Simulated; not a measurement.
# WN2: an axial (c/a) deformation path

One table from this session's results is given with a row withheld; the runs are named, their logs left out.

Method: DFT PBEsol, scalar-relativistic, plane waves, PAW.

## The starting structure

It takes space group P-6m2 (No. 187, hexagonal). Conventional cell: a = 2.916 Å, b = 2.916 Å, c = 3.901 Å, α = 90.00°, β = 90.00°, γ = 120.00°. Around W (site symmetry -6m2) lie 6 N at 2.09 Å. N (site symmetry 3m) is surrounded by 1 N at 1.42 Å.

As a file:

```cif
data_structure
_symmetry_space_group_name_H-M 'P 1'
_symmetry_Int_Tables_number 1
_cell_length_a 2.9164
_cell_length_b 2.9164
_cell_length_c 3.9011
_cell_angle_alpha 90.000
_cell_angle_beta 90.000
_cell_angle_gamma 120.000
_cell_volume 28.74
loop_
_atom_site_label
_atom_site_type_symbol
_atom_site_fract_x
_atom_site_fract_y
_atom_site_fract_z
_atom_site_occupancy
W1 W 0.66667 0.33333 0.50000 1
N1 N 0.00000 0.00000 0.81825 1
N2 N 0.00000 0.00000 0.18175 1
```

Source of the structure: the Materials Project (structure only).

Set-up of the first run:

Contents of input.yaml:

```yaml
crystal:
  lattice:
    - [2.9164117219, 0.0, 0.0]
    - [-1.4582058609, 2.525686639, 0.0]
    - [0.0, 0.0, 3.90110873]
  atoms:
    - { symbol: W, position: [0.66666667, 0.33333333, 0.5] }
    - { symbol: "N", position: [0.0, 0.0, 0.81824904] }
    - { symbol: "N", position: [0.0, 0.0, 0.18175096] }
basis:
  ecutwfc: 420
kpoints:
  mp_grid: { grid: [6, 6, 6] }
hamiltonian:
  xc: pbesol
scf:
  occupations: { method: gaussian, width: 0.1 }
output:
  forces: true
  stress: true
  eigenvalues: true
```

Launch:

```bash
$ dft run input.yaml --threads 1 --pin off --max-ram 2560MiB --backend cpu --events-out ev --progress --plain --runs-dir out
```

Steps of the session up to this table: Quick check of gap, pressure and forces; Zero of the scan; At ρ = 0.850; At ρ = 1.200; At ρ = 0.920; Point ρ = 1.100; Point ρ = 0.960; Point ρ = 1.050; ρ = 0.800; Point ρ = 1.300.

One table of the session follows, with a row left open; its other results are not shown here.

Collected from the runs (energy zero: the undisturbed cell):

| ρ | ΔE (meV/atom) | pressure (GPa) | gap on the mesh (eV) |
| --- | --- | --- | --- |
| 0.800 | 691.4 | 23.8 | 0.00 |
| 0.850 | 382.6 | 14.0 | 0.07 |
| 0.920 | 100.8 | 2.5 | 0.53 |
| 0.960 | ? | ? | ? |
| 1.000 | 0.0 | -6.0 | 1.24 |
| 1.050 | 32.4 | -9.2 | 0.93 |
| 1.100 | 124.0 | -11.1 | 0.36 |
| 1.200 | 442.9 | -11.1 | 0.47 |
| 1.300 | 901.1 | -7.2 | 0.00 |

Estimate the missing values for ρ = 0.960.

Worked estimate for «ΔE (meV/atom)». A straight line through the neighbours (0.920, 100.8) and (1.000, 0.0) gives 100.8 + (0.0 − 100.8) × (0.960 − 0.920) / (1.000 − 0.920) = 50.4; a parabola fitted to 4 rows on both sides gives 22.8.

The run gave: ΔE (meV/atom): 24.2; pressure (GPa): -2.3; gap on the mesh (eV): 0.89. In «ΔE (meV/atom)» the line misses by +26.2 and the parabola by -1.4.

Where the gap reads zero, the mesh chosen for the insulator is on the coarse side.

Limits of these values: The settings of these runs were drawn from a wide range and may not be converged.

Run times: 10 of the runs behind this (PBEsol single point; inputs of 3 atoms) took 1.3 to 2.2 s of wall time each (median 1.8 s), on one thread of Intel Xeon at 2.7 GHz. The hosts were shared, and the program was a development build.
